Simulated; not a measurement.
NbW (Cmmm), DFT, PBE, PAW with the program's default frozen-core files, scalar-relativistic.

Command: `dft run input.yaml --threads 1 --pin off --max-ram 3072MiB --backend cpu --events-out ev --progress --plain --runs-dir out`

```yaml
crystal:
  lattice:
    - [1.61742925, -2.2736268592, 0.0]
    - [1.61742925, 2.2736268592, 0.0]
    - [0.0, 0.0, 4.5984946638]
  atoms:
    - { symbol: Nb, position: [0.0, 0.0, 0.0], spin: 0.185 }
    - { symbol: W, position: [0.5, 0.5, 0.5], spin: 0.185 }
magnetization:
  spin_polarized: true
  initial_magnetization: 0.37
  spin_locking: { lock_magnetization: hard }
kpoints:
  mp_grid: { grid: [12, 12, 7] }
scf:
  occupations: { method: fixed }
  max_iter: 75
  lower_state_search: "off"
hamiltonian:
  xc: pbe
  pseudopotentials: { kind: paw }
output:
  forces: true
  stress: true
  eigenvalues: true
```

Output:

```
Error: inconsistent input (scf.occupations.method, magnetization.initial_magnetization): a σ = 0 step fill (method: fixed, or a smearing width below the step floor) with lock_magnetization: hard fills the spin channels independently at N_up = (N_el + M)/2 = 13.685 and N_down = (N_el − M)/2 = 13.315 (N_el = 27, M = 0.37) — both must be integers for a σ = 0 step fill; set magnetization.initial_magnetization to an odd integer, or use a smearing method with a finite width, such as fermi_dirac
```

Q: What is wrong with this input?

A: Fixed occupations need whole electron counts in each spin channel, which a fractional held moment doesn't give.

The run behind this (2 atoms in its input) lasted 0.07 s of wall time on one thread of Arm Neoverse V1, with a peak memory of 0.074 GiB. The host was shared, and the program was a development build.
